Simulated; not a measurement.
Bands of NbRu

```
Nb Ru
1.0
     3.00000    0.00000    0.00000
     0.00000    3.00000    0.00000
     0.00000    0.00000    3.38000
Nb Ru
1 1
Cartesian
  0.0000 0.0000 0.0000
  1.5000 1.5000 1.6900
```

Atom numbers follow the list: Nb1, Ru2.

The cell comes from COD entry 1538200, which wasn't checked; take it as a given geometry.

Spin polarisation is left out, and whether a magnetic state lies lower isn't shown here.

These are results of an electronic-structure code, DFT, PBE, all-electron LAPW, Dirac equation with spin-orbit coupling, not measurements.

Numerical set-up: a Γ-centred 11×11×10 k mesh, Fermi–Dirac smearing of 0.08 eV, basis error target 1 meV/atom, no spin polarisation.

Points in fractions of the reciprocal vectors of this cell: Γ (0, 0, 0), X (0, 0.5, 0), M (0.5, 0.5, 0), Z (0, 0, 0.5), R (0, 0.5, 0.5), A (0.5, 0.5, 0.5). The path joins them by straight lines in the order Γ–X–M–Γ–Z–R–A–Z–X; legs that retrace an earlier one aren't tabulated. Energies are in eV from the Fermi level.

**Question.** Metal or insulator at this level of theory?

**Answer.** No gap opens: metallic or semimetallic.

**Question.** Tabulate bands 54 to 59, counted from the lowest band of the run, along the path.

**Answer.** 
```
k (1/Å)  point  band 54  band 55  band 56  band 57  band 58  band 59
   0.00      Γ    -1.36     0.25     0.25     1.73     1.73     3.80
   0.21           -1.43     0.30     0.30     1.60     1.60     3.03
   0.42           -1.58     0.12     0.12     1.54     1.54     1.58
   0.63           -1.64    -0.63    -0.63     0.31     0.31     1.23
   0.84           -1.58    -1.28    -1.28    -0.59    -0.59     0.52
   1.05      X    -1.86    -1.12    -1.12    -0.94    -0.94     0.26
   1.26           -2.25    -0.94    -0.94     0.32     0.32     0.43
   1.47           -1.69     0.25     0.25     0.73     0.73     1.71
   1.68           -0.30     0.96     0.96     1.46     1.46     2.96
   1.88            1.14     1.25     1.25     2.47     2.47     2.68
   2.09      M     1.31     2.11     2.11     2.14     2.14     2.86
   2.39            0.27     1.60     1.60     2.13     2.13     2.32
   2.69           -1.52     0.57     0.57     1.45     1.45     1.58
   2.98           -1.66     0.54     0.54     0.80     0.80     0.92
   3.28           -1.51     0.39     0.39     1.48     1.48     2.23
   3.58      Γ    -1.36     0.25     0.25     1.73     1.73     3.80
   3.76           -1.31     0.03     0.03     1.70     1.70     3.51
   3.95           -1.17    -0.56    -0.56     1.56     1.56     2.56
   4.13           -1.39    -0.93    -0.93     1.19     1.19     1.59
   4.32           -1.70    -0.74    -0.74     0.57     0.57     0.85
   4.50      Z    -1.58    -0.66    -0.66     0.22     0.22     0.54
   4.71           -1.33    -1.20    -1.20    -0.29    -0.29     1.25
   4.92           -2.14    -0.68    -0.68    -0.50    -0.50     2.01
   5.13           -0.92    -0.76    -0.76     0.20     0.20     2.34
   5.34           -0.39     0.34     0.34     0.86     0.86     2.00
   5.55      R     0.70     0.84     0.84     1.13     1.13     1.32
   5.76            0.53     0.57     0.57     0.75     0.75     0.97
   5.97           -0.61    -0.53    -0.53     0.76     0.76     1.47
   6.18           -1.53    -0.48    -0.48     0.74     0.74     2.29
   6.39           -2.26    -0.32    -0.32     0.64     0.64     3.03
   6.60      A    -2.50    -0.26    -0.26     0.57     0.57     3.21
   6.90           -2.56    -0.36    -0.36     0.73     0.73     2.94
   7.19           -2.05    -0.48    -0.48     0.93     0.93     2.00
   7.49           -1.97    -0.35    -0.35     0.38     0.38     0.91
   7.78           -1.73    -0.96    -0.96    -0.10    -0.10     0.72
   8.08      Z    -1.58    -0.66    -0.66     0.22     0.22     0.54
   8.36           -1.24    -1.10    -1.10     0.02     0.02     1.27
   8.64           -1.41    -0.30    -0.30     0.08     0.08     1.43
   8.92           -1.54    -0.18    -0.18    -0.06    -0.06     1.35
   9.20           -1.50    -1.25    -1.25    -0.49    -0.49     0.85
   9.48      X    -1.86    -1.12    -1.12    -0.94    -0.94     0.26
```

The run behind this (2 atoms in its input) took 7.6 min of wall time on one thread (processor not recorded). The program was a development build.
